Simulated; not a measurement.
**TlF: an axial (c/a) deformation path**

One table from this session's results is given with a row withheld; the runs are named, their logs left out.

Program: an electronic-structure code. Level of theory: DFT LDA, scalar-relativistic, plane waves, PAW. These are calculated values, not measurements.

### The structure to begin with

Symmetry: Fmmm, No. 69, orthorhombic system. Conventional cell: a = 5.180 Å, b = 5.495 Å, c = 6.080 Å, α = 90.00°, β = 90.00°, γ = 90.00°. Around Tl (site symmetry mmm) lie 4 F at 2.59 to 2.75 Å. F (site symmetry mmm) has 4 Tl at 2.59 to 2.75 Å in its first shell of neighbours.

Coordinates:

```
Tl F
1.0
     0.00000    2.74750    3.04000
     2.59000    0.00000    3.04000
     2.59000    2.74750    0.00000
Tl F
1 1
Cartesian
  0.0000 0.0000 0.0000
  2.5900 2.7475 3.0400
```

The cell is taken as given, not relaxed at this level.

Set-up of the first run:

File input.yaml:

```yaml
crystal:
  lattice:
    - [0.0, 2.7475, 3.04]
    - [2.59, 0.0, 3.04]
    - [2.59, 2.7475, 0.0]
  atoms:
    - { symbol: Tl, position: [0.0, 0.0, 0.0] }
    - { symbol: F, position: [0.5, 0.5, 0.5] }
basis:
  ecutwfc: 420
kpoints:
  mp_grid: { grid: [10, 10, 10] }
hamiltonian:
  xc: lda
scf:
  occupations: { method: gaussian, width: 0.05 }
output:
  forces: true
  stress: true
  eigenvalues: true
  write_density: true
  write_potential: true
  elf: true
  volumetric_format: npy
```

On the command line:

```bash
dft run input.yaml --threads 1 --pin off --max-ram 2560MiB --backend cpu --events-out ev --progress --plain --runs-dir out
```

Among the steps run: The undisturbed cell; Point ρ = 0.850; At ρ = 1.200; Point ρ = 0.920; Point ρ = 1.100; At ρ = 0.960; ρ = 1.050; Point ρ = 0.800; At ρ = 1.300.

One table of the session follows, with a row left open; its other results are not shown here.

It belongs to the step «The scan collected». Collected from the runs (energy zero: the undisturbed cell):

| ρ | ΔE (meV/atom) | pressure (GPa) | gap on the mesh (eV) |
| --- | --- | --- | --- |
| 0.800 | -9.9 | -2.6 | 1.83 |
| 0.850 | -20.9 | -3.2 | 1.88 |
| 0.920 | -18.2 | -3.1 | 1.87 |
| 0.960 | -10.8 | -2.6 | 1.83 |
| 1.000 | 0.0 | -1.9 | 1.79 |
| 1.050 | 18.0 | -0.8 | 1.72 |
| 1.100 | 41.2 | 0.6 | 1.65 |
| 1.200 | ? | ? | ? |
| 1.300 | 198.9 | 8.1 | 1.27 |

**Question.** Estimate the row for ρ = 1.200.

Worked estimate for «ΔE (meV/atom)». A straight line through the neighbours (1.100, 41.2) and (1.300, 198.9) gives 41.2 + (198.9 − 41.2) × (1.200 − 1.100) / (1.300 − 1.100) = 120.0; a parabola fitted to 3 rows on both sides gives 107.1.

**Answer.** ΔE (meV/atom): 105.7; pressure (GPa): 4.0; gap on the mesh (eV): 1.49. In «ΔE (meV/atom)» the line misses by +14.3 and the parabola by +1.4.

Time and hardware: 9 of the runs behind this (LDA single point; inputs of 2 atoms) took 4.9 to 7 s of wall time each (median 5.1 s), on one thread of Arm Neoverse V1. The hosts were shared, so the times are rough. The program was a development build.
